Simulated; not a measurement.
# Al3Ni2 (P-3m1), a vibration from a frozen displacement

All numbers below come from DFT PBEsol, scalar-relativistic, plane waves, PAW. Settings: plane waves to 420 eV, k-mesh 12×12×10 (Γ-centred), Gaussian smearing 0.15 eV. No spin polarisation. A magnetic state may lie lower. Energies are free energies at this smearing, counted from the undisturbed cell; pressure is positive in compression.

Reference structure (relaxed at this level):

```
CELL_PARAMETERS angstrom
4.00314 0.00000 0.00000
-2.00157 3.46682 0.00000
0.00000 0.00000 4.85946
ATOMIC_POSITIONS crystal
Al 0.00000 0.00000 0.00000
Al 0.33333 0.66667 0.64778
Al 0.66667 0.33333 0.35222
Ni 0.33333 0.66667 0.14557
Ni 0.66667 0.33333 0.85443
```

Every Al atom is moved by x along the Cartesian unit vector (0.000, 0.000, 1.000); the cell and all other atoms stay fixed. The cell's volume is 67.44 Å³; the moved atoms weigh 80.945 u together and the others 117.387 u. Some rows repeat others by symmetry and weren't run.

```csv
x (Å),ΔE (meV/cell),total force on the moved atoms along the move (eV/Å),pressure (GPa)
-0.3000,823.54,5.9588,5.4431
-0.2625,618.02,5.0175,4.1385
-0.2250,446.21,4.1579,3.0241
-0.1875,305.32,3.3663,2.0929
-0.1500,193.05,2.6296,1.3385
-0.1125,107.57,1.9356,0.7573
-0.0750,47.49,1.2733,0.3451
-0.0375,11.82,0.6315,0.0990
0.0000,0.00,0.0000,0.0172
0.0375,11.82,-0.6315,0.0990
0.0750,47.49,-1.2733,0.3451
0.1125,107.57,-1.9356,0.7573
0.1500,193.05,-2.6296,1.3385
0.1875,305.32,-3.3663,2.0929
0.2250,446.21,-4.1579,3.0241
0.2625,618.02,-5.0175,4.1385
0.3000,823.54,-5.9588,5.4431
```

Task: What frequency belongs to this motion?

Result: The force constant is k = −dF/dx = 16.840 eV/Å², from the parabola through x = -0.0375, 0 and 0.0375. In every cell the moved atoms swing against the rest, so the mass is μ = m₁m₂/(m₁ + m₂) = 47.909 u, and ν̃ = 521.5 cm⁻¹ × √(|k|/μ) = 309 cm⁻¹. The pattern needn't be a normal mode: ν̃² is then a weighted mean of the squared nonzero frequencies at the zone centre of this cell, so it lies between the lowest and the highest of them.

Task: How far does the harmonic law reach?

Result: At x = -0.300 Å, kx²/2 = 757.80 meV against the computed 823.54 meV (+8.7 %): the well stiffens in this direction at large amplitude.

Task: The pressure changes with x². What does that say about the frequency under compression?

Result: With E = k(V)x²/2, k ∝ V^(−2γ) and x scaling with the cell as V^(1/3), P − P0 = −∂E/∂V = (2γ − 2/3) ΔE/V. At x = 0.0750 Å, V(P − P0) = 67.44 × 0.32794 / 160.2 eV = 138.04 meV and ΔE = 47.49 meV, so γ = 1/3 + V(P − P0)/(2ΔE) = 1.79. This is the Grüneisen parameter of the motion under uniform scaling of the cell: shrinking the cell evenly by 1 % in volume raises the frequency by about 1.79 %.

In a metal these slopes depend on the k mesh and the smearing.

Time and hardware: 9 of the runs behind this (PBEsol single point; inputs of 5 atoms) needed 22 to 36 s of wall time each (median 29 s), on one thread of Arm Neoverse V2. Launch command: `dft run input.yaml --threads 1 --pin off --max-ram 2560MiB --backend cpu --events-out ev --progress --plain --runs-dir out`. The hosts were shared, and the program was a development build.
